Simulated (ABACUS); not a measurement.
## HRh under changes of volume

One of the cells (8.151 Å³/atom); the others are scaled copies at fixed shape and fractional positions:

```
Rh H
1.0
     0.00000    2.01248    2.01248
     2.01248    0.00000    2.01248
     2.01248    2.01248    0.00000
Rh H
1 1
Direct
  0.00000 0.00000 0.00000
  0.50000 0.50000 0.50000
```

The cell comes from a database or a generator and needn't be the stable form of this composition.

```yaml
Program: ABACUS 3.10.1
Functional: PBE
Potentials_or_basis: PseudoDojo NC SR 0.4.1 PBE standard
Cutoff: 1211 eV
Density_cutoff: 4844 eV
Basis: plane waves
k_mesh: 11 × 11 × 11
Occupations: fermi-dirac, width 0.05 eV
Spin: no spin polarisation
```

```tsv
volume (Å³/atom)	energy over the lowest point (meV/atom)	pressure (GPa)
7.662	?	?
7.825	16.01	13.5
7.988	5.33	7.7
8.151	0.19	2.6
8.314	0.00	-2.0
8.477	4.21	-6.1
8.640	12.35	-9.7
```

Problem. What does the run at 7.662 Å³/atom give?

Solution. Energy over the lowest point 32.92 meV/atom; pressure 20.0 GPa.

Worked out: A Birch-Murnaghan fit of order 3 (a polynomial in V^(-2/3)) to the other rows has its minimum at 8.24 Å³/atom with B0 = V·E''(V) = 231 GPa and B' = 4.8. It gives 32.92 meV/atom at 7.662 Å³/atom, against the run's 32.92, and -dE/dV = 19.9 GPa, against 20.0.

Energies are extrapolated to zero smearing.

Run times: 7 timed runs behind this (PBE equation of state; inputs of 2 atoms) needed 2.9 to 4.9 s of wall time each (median 4.7 s), on 4 MPI ranks of AMD EPYC 7B13 (Zen 3). Launch command: `OMP_NUM_THREADS=1 mpirun -np 4 abacus > log`. The hosts were shared with other jobs, which can slow a run.
